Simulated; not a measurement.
## Li$_{2}$PdO$_{2}$, a database entry at a rescaled volume

```xyz
5
Lattice="0.0000 2.9859 0.0000 3.7536 0.0000 0.0000 1.8768 1.4929 -4.6941" Properties=species:S:1:pos:R:3 pbc="T T T"
Pd    0.0000    0.0000    0.0000
Li    1.8768    1.4929   -2.2062
Li    3.7536    2.9859   -2.4879
O     1.8768    2.9859   -3.3516
O     3.7536    1.4929   -1.3425
```

The numbers come from plane-wave PAW DFT: PBE, spin-orbit coupling, 420 eV, 6×6×6 Γ-centred k points, fermi-dirac occupations (width 0.1 eV). Nothing was relaxed.

The state carries no moments; the state need not be the lowest.

(1) What is the band gap?

(2) Is it stable against the elements?

(3) What does the stress say?

(4) Which element gives electrons and which takes them?

Origin: a database entry at a rescaled volume. Caveats: the SCF threshold is loose for a stress.

Results:

(1) The gap is 1.34 eV, indirect (the least direct gap found is 1.82 eV). A semilocal functional usually gives too small a gap.

(2) -1.28 eV an atom against the elements' usual phases (free molecules for gases, crystals otherwise, with no correction for O₂ or N₂), so it is bound against them; other compounds may still compete. Relaxing would lower it.

(3) The pressure is 7.5 GPa (compression positive), so with the atoms held at these fractions the cell would first expand; the forces are large, so a full relaxation may end otherwise. The principal stresses -0.4, 10.4, 12.6 GPa differ, so its shape would change too.

(4) Bader charges in e: Li +0.87, Pd +0.73, O -1.24. In the mean Li gives up most and O takes most.

Timing: the run behind this (5 atoms in its input) took 2 min (wall time) on 2 threads (processor not recorded). The program was a development build.
